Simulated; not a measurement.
How ScAg (Pm-3m) stiffens under pressure

```xyz
2
Lattice="3.3827 0.0000 0.0000 0.0000 3.3827 0.0000 0.0000 0.0000 3.3827" Properties=species:S:1:pos:R:3 pbc="T T T"
Sc    1.6914    1.6914    1.6914
Ag    0.0000    0.0000    0.0000
```

This is the zero-pressure cell. At each pressure cell and atoms are relaxed in this structure, and the constants are slopes of the stress at strains of ±0.005 with relaxed ions (the coefficients that govern stability under load). Level: PBEsol, PAW on the program's default frozen-core files (fitted under PBE), scalar-relativistic; k mesh 14×14×14, strains of ±0.005, Fermi-Dirac smearing of 0.080 eV, cutoff 420 eV. P is the pressure of the relaxed cell, less that of this one.

```csv
P (GPa),V/V₀,C11 (GPa),C12 (GPa),C44 (GPa)
0.00,1.0000,111.5,81.6,47.5
0.98,0.9896,115.9,86.0,49.1
2.01,?,?,?,?
4.03,0.9606,128.9,99.3,53.8
7.01,0.9361,141.1,111.8,58.0
10.00,0.9144,153.0,124.0,62.0
14.98,0.8831,172.4,143.3,68.3
```

**Question.** Does the bulk modulus from the constants agree with the pressure-volume curve?

**Answer.** A third-order Birch-Murnaghan fit to the volumes shown (F against f, f = [(V₀/V)^(2/3) − 1]/2) gives B₀ = 91.7 GPa and B′ = 4.4. Its −V dP/dV stands beside (C11 + 2C12)/3:

```
P (GPa)  from P(V)  from the constants
   0.00       91.7                91.6
   0.98       96.0                96.0
   4.03      109.0               109.2
   7.01      121.5               121.6
  10.00      133.8               133.6
  14.98      153.8               153.0
```

**Question.** What are the pressure derivatives at zero pressure?

**Answer.** Slopes at V₀ of quadratic fits in −ln(V/V₀) through the first four rows shown, divided by B₀: dC11/dP = 4.5, dC12/dP = 4.5, dC44/dP = 1.6. The mean slopes up to 4.0 GPa are 4.3, 4.4, 1.6; curvature and scatter of the constants part the two. The combination (dC11/dP + 2 dC12/dP)/3 = 4.5 stands against B′.

**Question.** Fill the row at 2.01 GPa.

**Answer.** Cubic fits in −ln(V/V₀) through all rows shown give C11 = 120.4, C12 = 90.5, C44 = 50.7 GPa. Computed: V/V₀ = 0.9793, C11 (GPa) = 120.4, C12 (GPa) = 90.5, C44 (GPa) = 50.7.

**Question.** Does a shear stiffness soften?

**Answer.** C44 goes from 47.5 to 68.3 GPa; (C11 − C12)/2 goes from 15.0 to 14.6 GPa. Neither ends more than 3 % under its start, and the lattice stays mechanically stable over this range.

Known limits: no other phase was computed; many crystals of this kind change structure within this range, and rows or crossings beyond such a change describe a metastable lattice; frozen-core PAW files fitted under PBE, their cores solved anew for the functional of the run; responses of metals move with mesh and smearing; the softest shear constant rests on one k mesh, and a soft shear can herald a distortion on cooling; phonons weren't checked at these pressures.

Wall time of the runs with 2 atoms in the input: PBEsol relaxation (7 runs), 8.8 to 13 s each; PBEsol elastic-constant run (7 runs), 25 to 27 s each. They ran on one thread of Intel Xeon 6975P-C (Granite Rapids). Launch command: `dft run input.yaml --threads 1 --pin off --max-ram 3072MiB --backend cpu --events-out ev --progress --plain --runs-dir out`. Each time covers all that its run computed. The hosts were shared, so the times are rough. The program was a development build.
